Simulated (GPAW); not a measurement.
# TiTe2 (P-3m1) in GPAW: notebook

Aim: see how the results for TiTe2 move with the level of theory and the settings. Levels: BLYP+D3(BJ), PBE, PBEsol. Tasks: relaxation of cell and atoms, single point.

Everything below comes from runs of GPAW 26.7.0. Logs are shortened: lines on timing, memory, paths and dates and some standing lists are left out, and cuts for length are marked. The log counts tension as positive stress, the text compression.

## (1) Starting point

The structure is trigonal, space group P-3m1 (No. 164). The conventional cell has a = 3.777 Å, b = 3.777 Å, c = 6.498 Å, α = 90.00°, β = 90.00°, γ = 120.00°. Te (site symmetry 3m) has 3 Ti at 2.77 Å as nearest neighbours. Around Ti (site symmetry -3m) lie 6 Te at 2.77 Å.

## (2) Relaxation of cell and atoms, BLYP+D3(BJ), target pressure -2 GPa, at which the enthalpy is minimised

Contents of run.py:

```python
from ase.calculators.mixing import SumCalculator
from ase.filters import FrechetCellFilter
from ase.io import read, write
from ase.optimize import FIRE
from ase.units import GPa
from dftd3.ase import DFTD3
from gpaw import GPAW, PW, setup_paths

setup_paths.insert(0, '.')

atoms = read('POSCAR')

calc = GPAW(mode=PW(600),
            xc='BLYP',
            kpts={'size': (6, 6, 3), 'gamma': True},
            occupations={'name': 'fermi-dirac', 'width': 0.05},
            nbands=24,
            convergence={'density': 1e-05, 'energy': 1e-05},
            eigensolver='davidson',
            maxiter=150,
            txt='gpaw.txt')
atoms.calc = SumCalculator([calc, DFTD3(method='blyp', damping='d3bj')])
opt = FIRE(FrechetCellFilter(atoms, scalar_pressure=-2 * GPa), trajectory='relax.traj', logfile='-')
done = opt.run(fmax=0.01, steps=40)
calc.write('gs.gpw')
write('result.traj', atoms)
print('Converged:', done)
print('Cell:', atoms.cell.cellpar().round(4))
print('Volume:', round(atoms.get_volume(), 4))
print(atoms.get_scaled_positions().round(5))
```

Contents of POSCAR:

```
TiTe2
1.0
    3.7770000000      0.0000000000      0.0000000000
   -1.8885000000      3.2709779501      0.0000000000
    0.0000000000      0.0000000000      6.4980000000
Te Ti
2 1
Direct
    0.3333333333      0.6666666667      0.7372000000
    0.6666666667      0.3333333333      0.2628000000
    0.0000000000      0.0000000000      0.0000000000
```

Potentials or basis: PAW data sets generated in the run's folder for this functional, pw.

Launch:

```sh
$ gpaw-setup -f BLYP Te Ti
$ OMP_NUM_THREADS=1 python run.py
```

gpaw.txt:

```text
__  _  _
 | _ |_)|_||  |
 |__||  | ||/\| - 26.7.0

Input parameters:
  mode=PW(ecut=600.0),
  convergence={'density': 1e-05, 'energy': 1e-05},
  eigensolver=Davidson(niter=2),
  kpts=MonkhorstPack(size=(6, 6, 3), gamma=True),
  maxiter=150,
  nbands=24,
  occupations=Occupations(name='fermi-dirac', width=0.05),
  xc=XC(name='BLYP')

Diagonalizing LCAO Hamiltonian
Converting LCAO to pw mode

        Te

            Te

       Ti

Atoms  # Å, Bohr magnetons
|   | symbol |         x |        y |        z |    initial magnetic moments |
|---|--------|-----------|----------|----------|-----------------------------|
| 0 |     Te | -0.000000 | 2.180652 | 4.790326 | ( 0.0000,  0.0000,  0.0000) |
| 1 |     Te |  1.888500 | 1.090326 | 1.707674 | ( 0.0000,  0.0000,  0.0000) |
| 2 |     Ti |  0.000000 | 0.000000 | 0.000000 | ( 0.0000,  0.0000,  0.0000) |

Unit cell  # Å
| periodic |         x |        y |        z |  lengths |     angles |
|----------|-----------|----------|----------|----------|------------|
|      yes |  3.777000 | 0.000000 | 0.000000 | 3.777000 |  90.000000 |
|      yes | -1.888500 | 3.270978 | 0.000000 | 3.777000 |  90.000000 |
|      yes |  0.000000 | 0.000000 | 6.498000 | 6.498000 | 120.000000 |

Number of symmetries: 12
Symmetry operations  # r_c * U_cc + t_c -> r_c
|    | kind |            matrix            |
|----|------|------------------------------|
|  0 |  σ   |  1, 1, 0,  0,-1, 0,  0, 0, 1 |
|  1 |  S6  |  1, 1, 0, -1, 0, 0,  0, 0,-1 |
|  2 |  E   |  1, 0, 0,  0, 1, 0,  0, 0, 1 |
|  3 |  C2  |  1, 0, 0, -1,-1, 0,  0, 0,-1 |
|  4 |  C2  |  0, 1, 0,  1, 0, 0,  0, 0,-1 |
|  5 |  C3  |  0, 1, 0, -1,-1, 0,  0, 0, 1 |
|  6 |  S6  |  0,-1, 0,  1, 1, 0,  0, 0,-1 |
|  7 |  σ   |  0,-1, 0, -1, 0, 0,  0, 0, 1 |
|  8 |  σ   | -1, 0, 0,  1, 1, 0,  0, 0, 1 |
|  9 |  i   | -1, 0, 0,  0,-1, 0,  0, 0,-1 |
| 10 |  C3  | -1,-1, 0,  1, 0, 0,  0, 0, 1 |
| 11 |  C2  | -1,-1, 0,  0, 1, 0,  0, 0,-1 |
[... 126 lines left out ...]
convergence criteria:
- Maximum integral of absolute [dens]ity change: 1e-05 electrons / valence electron
- Maximum [total energy] change in last 3 cyles: 1e-05 eV / valence electron
- Maximum integral of absolute [eigenst]ate change: 4e-08 eV^2 / valence electron
maximum number of iterations: 150

SCF iterations
|iter     | |      energy | eigst |  dens |
|---------|-|-------------|-------|-------|
|iter:   1| |  -12.923954 | -0.03 |       |
|iter:   2| |  -12.903073 | -1.59 | -1.26 |
|iter:   3| |  -14.056890 | -1.01 | -1.28 |
|iter:   4| |  -13.387438 | -1.46 | -0.88 |
|iter:   5| |  -12.835918 | -2.39 | -1.10 |
|iter:   6| |  -12.849342 | -2.27 | -1.60 |
|iter:   7| |  -12.830468 | -3.61 | -1.85 |
|iter:   8| |  -12.826143 | -3.53 | -2.23 |
|iter:   9| |  -12.826161 | -4.78 | -3.28 |
|iter:  10| |  -12.826163c| -5.73 | -3.79 |
|iter:  11| |  -12.826164c| -6.48 | -4.17 |
|iter:  12| |  -12.826164c| -7.32 | -5.28c|
|iter:  13| |  -12.826164c| -7.99c| -5.62c|

Converged in 13 steps
Energy contributions relative to reference atoms: (reference = -392848.340164)

Energy contributions:
  Kinetic:          38.002279
  Coulomb:         -36.674973
  Zero:              0.328987
  External:          0.000000
  Xc:              -14.476047
  Entropy:          -0.012820
  Spinorbit:         0.000000
  ----------------------------
  Free energy:     -12.832574
  Extrapolated:    -12.826164
[... 48 lines left out ...]
            Te

       Ti

Atoms  # Å, Bohr magnetons
|   | symbol |         x |         y |         z |    initial magnetic moments |
|---|--------|-----------|-----------|-----------|-----------------------------|
| 0 |     Te | -0.000000 |  2.180917 |  4.787916 | ( 0.0000,  0.0000,  0.0000) |
| 1 |     Te |  1.888729 |  1.090458 |  1.706750 | ( 0.0000,  0.0000,  0.0000) |
| 2 |     Ti | -0.000000 | -0.000000 | -0.000000 | ( 0.0000,  0.0000,  0.0000) |

Unit cell  # Å
| periodic |         x |         y |         z |  lengths |     angles |
|----------|-----------|-----------|-----------|----------|------------|
|      yes |  3.777459 |  0.000000 |  0.000000 | 3.777459 |  90.000000 |
|      yes | -1.888729 |  3.271375 | -0.000000 | 3.777459 |  90.000000 |
|      yes |  0.000000 | -0.000000 |  6.494666 | 6.494666 | 120.000000 |
[... 223 lines left out ...]
            Te

       Ti

Atoms  # Å, Bohr magnetons
|   | symbol |         x |         y |         z |    initial magnetic moments |
|---|--------|-----------|-----------|-----------|-----------------------------|
| 0 |     Te | -0.000000 |  2.181454 |  4.783171 | ( 0.0000,  0.0000,  0.0000) |
| 1 |     Te |  1.889195 |  1.090727 |  1.705008 | ( 0.0000,  0.0000,  0.0000) |
| 2 |     Ti | -0.000000 | -0.000000 | -0.000000 | ( 0.0000,  0.0000,  0.0000) |

Unit cell  # Å
| periodic |         x |         y |         z |  lengths |     angles |
|----------|-----------|-----------|-----------|----------|------------|
|      yes |  3.778389 |  0.000000 |  0.000000 | 3.778389 |  90.000000 |
|      yes | -1.889195 |  3.272181 | -0.000000 | 3.778389 |  90.000000 |
|      yes |  0.000000 | -0.000000 |  6.488179 | 6.488179 | 120.000000 |
[... 223 lines left out ...]
            Te

       Ti

Atoms  # Å, Bohr magnetons
|   | symbol |         x |        y |         z |    initial magnetic moments |
|---|--------|-----------|----------|-----------|-----------------------------|
| 0 |     Te | -0.000000 | 2.182276 |  4.776233 | ( 0.0000,  0.0000,  0.0000) |
| 1 |     Te |  1.889906 | 1.091138 |  1.702659 | ( 0.0000,  0.0000,  0.0000) |
| 2 |     Ti | -0.000000 | 0.000000 | -0.000000 | ( 0.0000,  0.0000,  0.0000) |

Unit cell  # Å
| periodic |         x |         y |         z |  lengths |     angles |
|----------|-----------|-----------|-----------|----------|------------|
|      yes |  3.779812 |  0.000000 |  0.000000 | 3.779812 |  90.000000 |
|      yes | -1.889906 |  3.273413 | -0.000000 | 3.779812 |  90.000000 |
|      yes |  0.000000 | -0.000000 |  6.478892 | 6.478892 | 120.000000 |
[... 224 lines left out ...]
            Te

       Ti

Atoms  # Å, Bohr magnetons
|   | symbol |         x |        y |         z |    initial magnetic moments |
|---|--------|-----------|----------|-----------|-----------------------------|
| 0 |     Te | -0.000000 | 2.183391 |  4.767296 | ( 0.0000,  0.0000,  0.0000) |
| 1 |     Te |  1.890872 | 1.091695 |  1.700004 | ( 0.0000,  0.0000,  0.0000) |
| 2 |     Ti | -0.000000 | 0.000000 | -0.000000 | ( 0.0000,  0.0000,  0.0000) |

Unit cell  # Å
| periodic |         x |         y |         z |  lengths |     angles |
|----------|-----------|-----------|-----------|----------|------------|
|      yes |  3.781743 |  0.000000 |  0.000000 | 3.781743 |  90.000000 |
|      yes | -1.890872 |  3.275086 | -0.000000 | 3.781743 |  90.000000 |
|      yes |  0.000000 | -0.000000 |  6.467301 | 6.467301 | 120.000000 |
[... 224 lines left out ...]
            Te

       Ti

Atoms  # Å, Bohr magnetons
|   | symbol |         x |        y |         z |    initial magnetic moments |
|---|--------|-----------|----------|-----------|-----------------------------|
| 0 |     Te | -0.000000 | 2.184791 |  4.756629 | ( 0.0000,  0.0000,  0.0000) |
| 1 |     Te |  1.892084 | 1.092395 |  1.697389 | ( 0.0000,  0.0000,  0.0000) |
| 2 |     Ti | -0.000000 | 0.000000 | -0.000000 | ( 0.0000,  0.0000,  0.0000) |

Unit cell  # Å
| periodic |         x |         y |         z |  lengths |     angles |
|----------|-----------|-----------|-----------|----------|------------|
|      yes |  3.784169 |  0.000000 |  0.000000 | 3.784169 |  90.000000 |
|      yes | -1.892084 |  3.277186 | -0.000000 | 3.784169 |  90.000000 |
|      yes |  0.000000 | -0.000000 |  6.454018 | 6.454018 | 120.000000 |
[... 1592 lines left out ...]
convergence criteria:
- Maximum integral of absolute [dens]ity change: 1e-05 electrons / valence electron
- Maximum [total energy] change in last 3 cyles: 1e-05 eV / valence electron
- Maximum integral of absolute [eigenst]ate change: 4e-08 eV^2 / valence electron
maximum number of iterations: 150

SCF iterations
|iter     | |      energy | eigst |  dens |
|---------|-|-------------|-------|-------|
|iter:   1| |  -12.806857 |       |       |
|iter:   2| |  -12.806854 | -7.47c| -3.78 |
|iter:   3| |  -12.806854c| -7.99c| -3.87 |
|iter:   4| |  -12.806857c| -7.74c| -4.01 |
|iter:   5| |  -12.806859c| -8.59c| -4.27 |
|iter:   6| |  -12.806860c| -8.85c| -4.53 |
|iter:   7| |  -12.806860c| -9.56c| -5.15c|

Converged in 7 steps
Energy contributions relative to reference atoms: (reference = -392848.340164)

Energy contributions:
  Kinetic:          38.333265
  Coulomb:         -36.916267
  Zero:              0.328465
  External:          0.000000
  Xc:              -14.546181
  Entropy:          -0.012284
  Spinorbit:         0.000000
  ----------------------------
  Free energy:     -12.813002
  Extrapolated:    -12.806860
[... 2197 lines left out ...]
Forces  # eV/Ang
|        x |        y |        z |
|----------|----------|----------|
|  0.00000 | -0.00000 |  0.00767 |  # Te   0
| -0.00000 |  0.00000 | -0.00767 |  # Te   1
| -0.00000 |  0.00000 |  0.00000 |  # Ti   2

# Writing to gs.gpw (mode='')
```

It took 3.3 min on 1 thread of INTEL XEON PLATINUM 8581C at 2.30GHz (Emerald Rapids), shared host; peak memory 0.28 GiB.

Results:

```yaml
Free_energy: -16.3153 eV
Relaxed_volume: 26.45 Å³/atom
Relaxed_cell: a = 3.791 Å, b = 3.791 Å, c = 6.376 Å, α = 90.00°, β = 90.00°, γ = 120.00°
Space_group_after_relaxing_to_0.05_Å: P-3m1 (No. 164)
Energy_change_on_relaxing_the_enthalpy_is_what_falls: -5.1 meV/atom
Ionic_steps: 21
Pressure_after_relaxing: -2.0 GPa
Largest_force_after_relaxing: 0.003 eV/Å
Band_gap_on_the_k_mesh: none (metal or under the smearing width)
Dispersion_energy_per_atom: -1.170 eV
```

Forces in eV/Å, atoms in the order of the input:
```
Te   0.000  0.000 -0.003
Te   0.000  0.000  0.003
Ti   0.000  0.000  0.000
```

Step by step:
```tsv
step	energy change (eV)	largest force (eV/Å)	pressure (GPa)	volume (Å³)
1	0.0000	0.0048	-2.16	80.28
2	-0.0005	0.0006	-2.14	80.26
3	-0.0015	0.0102	-2.11	80.22
4	-0.0027	0.0229	-2.07	80.16
5	-0.0042	0.0350	-2.03	80.10
6	-0.0056	0.0436	-2.01	80.04
7	-0.0069	0.0461	-2.01	79.98
8	-0.0081	0.0411	-2.03	79.93
9	-0.0093	0.0279	-2.08	79.86
10	-0.0107	0.0083	-2.13	79.76
11	-0.0125	0.0082	-2.12	79.58
12	-0.0126	0.0073	-2.12	79.57
13	-0.0128	0.0055	-2.10	79.56
14	-0.0130	0.0032	-2.09	79.54
15	-0.0134	0.0004	-2.07	79.51
16	-0.0137	0.0026	-2.04	79.48
17	-0.0140	0.0051	-2.02	79.45
18	-0.0144	0.0066	-2.00	79.42
19	-0.0150	0.0073	-1.98	79.40
20	-0.0152	0.0063	-1.97	79.37
21	-0.0154	0.0030	-1.96	79.35
```

Final structure:
```
Te Ti
1.0
     3.79081    0.00000    0.00000
    -1.89540    3.28293    0.00000
     0.00000    0.00000    6.37646
Te Ti
2 1
Direct
  0.33333 0.66667 0.73456
  0.66667 0.33333 0.26544
  0.00000 0.00000 0.00000
```

Caveat: the real-space grid changes only in steps as the cell moves. Spin-orbit coupling is left out, which matters for the levels of Te.

## (3) Single point, PBE

Contents of run.py:

```python
from ase import Atoms
from ase.dft.bandgap import bandgap
from ase.io import write
from ase.units import GPa
from gpaw import GPAW, PW

atoms = Atoms(['Te', 'Te', 'Ti'],
              cell=[[3.777, 0.0, 0.0],
                    [-1.8885, 3.2709779501, 0.0],
                    [0.0, 0.0, 6.498]],
              scaled_positions=[[0.3333333333, 0.6666666667, 0.7372],
                                [0.6666666667, 0.3333333333, 0.2628],
                                [0.0, 0.0, 0.0]],
              pbc=True)

calc = GPAW(mode=PW(500),
            xc='PBE',
            kpts={'size': (7, 7, 4), 'gamma': True},
            occupations={'name': 'fermi-dirac', 'width': 0.05},
            nbands=24,
            maxiter=120,
            txt='gpaw.txt')
atoms.calc = calc
energy = atoms.get_potential_energy()
forces = atoms.get_forces()
stress = atoms.get_stress()
calc.write('gs.gpw')
write('result.traj', atoms)
print(f'Energy: {energy:.6f} eV')
print('Forces (eV/A):')
print(forces.round(4))
print('Stress (GPa):', (stress / GPa).round(3))
print('Fermi level:', round(calc.get_fermi_level(), 4), 'eV')
print(f'Gap: {bandgap(calc)[0]:.4f} eV, direct: {bandgap(calc, direct=True)[0]:.4f} eV')
```

Potentials or basis: GPAW PAW data sets (gpaw-data 1.2.1), pw.

Launch:

```sh
$ OMP_NUM_THREADS=1 python run.py
```

Run time: 25 s. Hardware: 1 thread of Intel Xeon Platinum 8259CL at 2.50GHz (Skylake/Cascade Lake), shared host; peak memory 0.18 GiB.

Results (log left out):

```
Free energy            : -15.1655 eV
Pressure               : 0.6 GPa
Largest force          : 0.013 eV/Å
Band gap on the k mesh : none (metal or under the smearing width)
```

Forces on the atoms (eV/Å):
```
Te   0.000  0.000  0.013
Te   0.000  0.000 -0.013
Ti   0.000  0.000  0.000
```

Stress tensor (GPa, compression positive):
```
0.50 0.00 0.00
0.00 0.50 0.00
0.00 0.00 0.81
```

Levels at points of the mesh, in eV from the Fermi level:
```csv
k point,band 9,band 10,band 11,band 12,band 13,band 14,band 15,band 16
"(0.00, 0.00, 0.00)",-1.66,0.37,0.42,0.42,0.59,1.08,1.08,3.08
"(0.00, 0.00, 0.50)",-1.59,-1.59,0.41,0.41,0.77,0.77,1.05,3.51
```

Caveat: the cutoff is short for stress and forces, so pressures can be off by a GPa or more; this functional lacks dispersion, which binds the layers, so the pressure and a relaxed spacing across them are unreliable. Spin-orbit coupling is left out, which matters for the levels of Te.

## (4) Relaxation of cell and atoms, PBEsol

Contents of run.py:

```python
from ase import Atoms
from ase.filters import FrechetCellFilter
from ase.io import write
from ase.optimize import BFGS
from gpaw import GPAW, PW, setup_paths

setup_paths.insert(0, '.')

atoms = Atoms(['Te', 'Te', 'Ti'],
              cell=[[3.777, 0.0, 0.0],
                    [-1.8885, 3.2709779501, 0.0],
                    [0.0, 0.0, 6.498]],
              scaled_positions=[[0.3333333333, 0.6666666667, 0.7372],
                                [0.6666666667, 0.3333333333, 0.2628],
                                [0.0, 0.0, 0.0]],
              pbc=True)

calc = GPAW(mode=PW(600),
            xc='PBEsol',
            kpts={'size': (7, 7, 4), 'gamma': True},
            occupations={'name': 'fermi-dirac', 'width': 0.05},
            nbands=24,
            convergence={'density': 1e-05, 'forces': 0.0001},
            maxiter=150,
            txt='gpaw.txt')
atoms.calc = calc
opt = BFGS(FrechetCellFilter(atoms), trajectory='relax.traj', logfile='-')
done = opt.run(fmax=0.02, steps=60)
calc.write('gs.gpw')
write('result.traj', atoms)
print('Converged:', done)
print('Cell:', atoms.cell.cellpar().round(4))
print('Volume:', round(atoms.get_volume(), 4))
print(atoms.get_scaled_positions().round(5))
```

Potentials or basis: PAW data sets generated in the run's folder for this functional, pw.

Launch:

```sh
$ gpaw-setup -f PBEsol Te Ti
$ OMP_NUM_THREADS=1 python run.py
```

Run time: 4.5 min. Hardware: 1 thread of Intel Xeon Platinum 8488C (Sapphire Rapids), shared host; peak memory 0.32 GiB.

It converged, with:

```yaml
Free_energy: -16.5273 eV
Relaxed_volume: 25.17 Å³/atom
Relaxed_cell: a = 3.705 Å, b = 3.705 Å, c = 6.353 Å, α = 90.00°, β = 90.00°, γ = 120.00°
Space_group_after_relaxing_to_0.05_Å: P-3m1 (No. 164)
Energy_gained_by_relaxing: 9.7 meV/atom
Ionic_steps: 9
Pressure_after_relaxing: 0.0 GPa
Band_gap_on_the_k_mesh: none (metal or under the smearing width)
```

Step by step:
```csv
step,energy change (eV),largest force (eV/Å),pressure (GPa),volume (Å³)
1,0.0000,0.1506,-2.64,80.28
2,-0.0076,0.0802,-2.19,79.78
3,-0.0208,0.2134,-0.18,77.61
4,-0.0218,0.2016,-0.16,77.48
5,-0.0276,0.0124,-0.01,75.74
6,-0.0278,0.0122,-0.03,75.77
7,-0.0289,0.0079,-0.15,75.88
8,-0.0292,0.0028,-0.13,75.72
9,-0.0290,0.0003,-0.04,75.51
```

Final structure:
```cif
data_structure
_symmetry_space_group_name_H-M 'P 1'
_symmetry_Int_Tables_number 1
_cell_length_a 3.7046
_cell_length_b 3.7046
_cell_length_c 6.3530
_cell_angle_alpha 90.000
_cell_angle_beta 90.000
_cell_angle_gamma 120.000
_cell_volume 75.51
loop_
_atom_site_label
_atom_site_type_symbol
_atom_site_fract_x
_atom_site_fract_y
_atom_site_fract_z
_atom_site_occupancy
Te1 Te 0.33333 0.66667 0.73080 1
Te2 Te 0.66667 0.33333 0.26920 1
Ti1 Ti 0.00000 0.00000 0.00000 1
```

Levels at points of the mesh, in eV from the Fermi level:
| k point | band 8 | band 9 | band 10 | band 11 | band 12 | band 13 | band 14 | band 15 | band 16 | band 17 |
| --- | --- | --- | --- | --- | --- | --- | --- | --- | --- | --- |
| (0.00, 0.00, 0.00) | -1.61 | -1.61 | 0.31 | 0.48 | 0.48 | 0.82 | 1.30 | 1.30 | 3.22 | 3.22 |
| (0.00, 0.00, 0.50) | -2.92 | -1.52 | -1.52 | 0.46 | 0.46 | 0.88 | 0.88 | 1.16 | 3.78 | 3.78 |

Caveat: the real-space grid changes only in steps as the cell moves; this functional lacks dispersion, which binds the layers, so the pressure and a relaxed spacing across them are unreliable.

## (5) Overview

```tsv
task	level	potentials or basis	cell	k mesh	cutoff (eV)	eigensolver	maxiter	optimizer	fmax	max steps	gap on the mesh (eV)	pressure (GPa)
relaxation of cell and atoms	BLYP+D3(BJ)	PAW data sets generated in the run's folder for this functional, pw	relaxed to -2 GPa	6 × 6 × 3	600	davidson	150	FIRE	0.01 eV/Å	40	none	-2.0
single point	PBE	GPAW PAW data sets (gpaw-data 1.2.1), pw	as given	7 × 7 × 4	500	-	120	-	-	-	none	0.6
relaxation of cell and atoms	PBEsol	PAW data sets generated in the run's folder for this functional, pw	relaxed	7 × 7 × 4	600	-	150	BFGS	0.02 eV/Å	60	none	0.0
```

Alike in all rows: no spin polarisation; smearing fermi-dirac 0.05 eV.

Caveats: the real-space grid changes only in steps as the cell moves (some runs); this functional lacks dispersion, which binds the layers, so the pressure and a relaxed spacing across them are unreliable (some runs); the cutoff is short for stress and forces, so pressures can be off by a GPa or more (some runs).

Total energies depend on the potentials used, so only differences within one code and one set of settings carry meaning.
